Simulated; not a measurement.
The guess for Sc₂Al was made by a generator: random cell by space group and Wyckoff sites (P-6m2, No. 187). Its size is a rough estimate.

```
CELL_PARAMETERS angstrom
4.53996 0.00000 0.00000
-2.26998 3.93172 0.00000
0.00000 0.00000 6.77812
ATOMIC_POSITIONS crystal
Sc 0.00000 0.00000 0.70017
Sc 0.00000 0.00000 0.29983
Sc 0.66667 0.33333 0.71132
Sc 0.66667 0.33333 0.28868
Al 0.00000 0.00000 0.00000
Al 0.33333 0.66667 0.50000
```

The calculation used an electronic-structure code, DFT PBE, scalar-relativistic, plane waves, PAW. Cutoff 420 eV, Gaussian smearing, Γ-centred meshes. Cell and atoms relax first on a coarse mesh and then on a finer one. In between, the cell is made exact in the group found at 0.06 Å. In metals the finer mesh still leaves noise of several meV/atom or more. The steps can't lower the symmetry of their start. Collinear spin is switched on along the way, since trial moments persisted in a coarse test.

A guess keeps its type if space group and coordination stay and the shape of the cell changes little (axis ratios within about 15 %, angles within 6°); the volume may change.

Question: Will the relaxed cell still be of the starting type?

Answer: It doesn't keep its type. The symmetry stays P-6m2 (No. 187). The volume per atom grows by 10.3 %, from 20.2 to 22.2 Å³. The shortest distance goes from 2.03 Å (Sc–Al) to 3.00 Å (Sc–Al). The ratio c/a of the conventional cell changes by a factor of 3.09. Counting neighbours within 15 % of an atom's shortest distance, the start has Al 2/12, Sc 1/7 and the end Al 12, Sc 12. In detail, at the end Sc on its first site has 3 Al at 3.01 Å and 9 Sc at 3.22–3.28 Å; Sc on its second site is surrounded by 3 Al at 3.00 Å and 9 Sc at 3.22–3.28 Å; Al on its first site is surrounded by 6 Sc at 3.00 Å and 6 Al at 3.22 Å; 1 more site not described.

```xyz
6
Lattice="3.2196 0.0000 0.0000 -1.6098 2.7882 0.0000 0.0000 0.0000 14.8651" Properties=species:S:1:pos:R:3 pbc="T T T"
Sc    0.0000    0.0000    9.8060
Sc    0.0000    0.0000    5.0590
Sc    1.6098    0.9294   12.5083
Sc    1.6098    0.9294    2.3567
Al    0.0000    0.0000    0.0000
Al    0.0000    1.8588    7.4325
```

Energies over the elements count from the elements' standard structures at the same level, with no fitted energy shifts.

Question: At what energy does it end?

Answer: −0.11 eV/atom.

The last run used collinear spin, a 12×12×4 mesh (in the run's order of axes) for its 6-atom cell and Gaussian smearing of 0.10 eV. The magnetic state reached may not be the lowest. Symmetry constrained the relaxation, so the result can be a saddle point. Another cell of Sc2Al relaxed alike but without spin, in P6_3/mmc (a Materials Project cell), lies 242 meV/atom lower, so this cell isn't the stable form at this level.

In counts of neighbours, a slash parts the counts of unlike sites.

Wall times with 6 atoms in the input, where recorded: PBE single point (2 runs), 4.8 to 18 s each; PBE cell relaxation (3 runs), 48 s to 3.9 min each. They ran on one thread of Intel Xeon Platinum 8488C (Sapphire Rapids). Launch command: `dft run input.yaml --threads 1 --pin off --max-ram 2560MiB --backend cpu --events-out ev --progress --plain --runs-dir out`. This isn't a like-for-like benchmark. The hosts were shared with other jobs. The program was a development build.
